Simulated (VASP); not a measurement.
Wanted: the native input for a VASP 6.6.1 run.

* Task: relaxation of cell and atoms
* Functional: PBE
* Potentials or basis: VASP PAW PBE potentials, release 64 (Li_sv, Ta_pv, O)
* Cutoff: 600 eV
* k mesh: 6 × 6 × 6
* Occupations: gaussian, width 0.03 eV
* Spin: no spin polarisation
* Further INCAR settings: ALGO = Normal; EDIFF = 1e-06; IBRION = 2; EDIFFG = -0.01; NSW = 90; ISIF = 3

The structure of LiTaO3 lies in POSCAR:

```
LiTaO3
1.0
    2.5770000000      1.4878316400      4.5943333300
   -2.5770000000      1.4878316400      4.5943333300
    0.0000000000     -2.9756632900      4.5943333300
Li Ta O
2 2 6
Direct
    0.2808000000      0.2808000000      0.2808000000
    0.7808000000      0.7808000000      0.7808000000
    0.0009000000      0.0009000000      0.0009000000
    0.5009000000      0.5009000000      0.5009000000
    0.1192700000      0.3637000000      0.7264300000
    0.7264300000      0.1192700000      0.3637000000
    0.3637000000      0.7264300000      0.1192700000
    0.2264300000      0.8637000000      0.6192700000
    0.8637000000      0.6192700000      0.2264300000
    0.6192700000      0.2264300000      0.8637000000
```

One way to write it, as run:

INCAR

```
  ALGO = Normal
  EDIFF = 1E-6
  EDIFFG = -0.01
  ENCUT = 600
  GGA = PE
  IBRION = 2
  ISIF = 3
  ISMEAR = 0
  KPAR = 4
  LASPH = True
  LCHARG = False
  LREAL = False
  LWAVE = False
  NELM = 80
  NSW = 90
  PREC = Accurate
  SIGMA = 0.03
```

KPOINTS

```
k-points
0
Gamma
  6 6 6
```

Potentials or basis: VASP PAW PBE potentials, release 64 (Li_sv, Ta_pv, O).

The run is started by

```console
$ cat potpaw_PBE.64/Li_sv/POTCAR potpaw_PBE.64/Ta_pv/POTCAR potpaw_PBE.64/O/POTCAR > POTCAR
$ mpirun -np 4 vasp_std > vasp.out
```

It gave:

| Property | Result |
| --- | --- |
| Relaxed volume | 10.83 Å³/atom |
| Relaxed cell | a = 5.523 Å, b = 5.523 Å, c = 5.523 Å, α = 56.07°, β = 56.07°, γ = 56.07° |
| Space group after relaxing (to 0.05 Å) | R3c (No. 161) |
| Energy gained by relaxing | 4.9 meV/atom |
| Ionic steps | 13 |
| Pressure after relaxing | 0.0 GPa |
| Largest force after relaxing | 0.005 eV/Å |
| Band gap on the k mesh | 3.71 eV, indirect (least direct gap 3.73 eV) |

Caveat: the cutoff is under 1.25 times the usual one of these potentials, so pressure, stress and relaxed cells hold a basis-set (Pulay) error; spin-orbit coupling is left out, which moves the levels of the heavy elements.

Wall time 5.1 min on 4 MPI ranks on Intel(R) Xeon(R) Platinum 8375C CPU @ 2.90GHz (Ice Lake), on a shared host, peak memory 0.42 GiB a rank.
